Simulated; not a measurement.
YbP:

```xyz
2
Lattice="0.0000 2.7757 2.7757 2.7757 0.0000 2.7757 2.7757 2.7757 0.0000" Properties=species:S:1:pos:R:3 pbc="T T T"
Yb    2.7757    2.7757    2.7757
P     0.0000    0.0000    0.0000
```

Base run:

```yaml
Program: an electronic-structure code
Functional: PBE
Potentials_or_basis: built-in PAW
Cutoff: "420 eV (not typed: the program's choice for these potentials)"
k_mesh: 11 × 11 × 11
Occupations: fermi-dirac, width 0.05 eV
Spin: collinear spin, ferromagnetic start
Starting_moments: "[1.0, 0.0] μB"
```

Its results: band gap on the k mesh none (metal or under the smearing width); pressure 2.4 GPa; net moment 0.00 μB per cell.

Problem. The run is repeated on the same cell with these changes: functional from PBE to SVWN5; k mesh from 11 × 11 × 11 to 8 × 8 × 8. What comes out?

Solution. Band gap on the k mesh none (metal or under the smearing width); pressure -3.9 GPa; net moment 0.00 μB per cell.

Several settings changed at once, so the effect can't be laid on one alone.

Caveats: spin-orbit coupling is left out, which moves the levels of the heavy elements; without U or exact exchange the f levels are misplaced, which can close gaps and shift moments and volumes; the starting moments weren't kept; the PAW data sets come from PBE, with cores solved anew for the run's functional, which leaves a small shift of forces and pressure (some runs).

Wall-clock times with 2 atoms in the input: PBE single point, 9 s; SVWN5 band structure, 9.3 s. They ran on 2 threads of Arm Neoverse N1. Launch command: `dft run input.yaml --threads 2 --pin off --max-ram 5120MiB --backend cpu --events-out ev --progress --plain --runs-dir out`. This isn't a like-for-like benchmark. The hosts were shared, so the times are rough. The program was a development build.
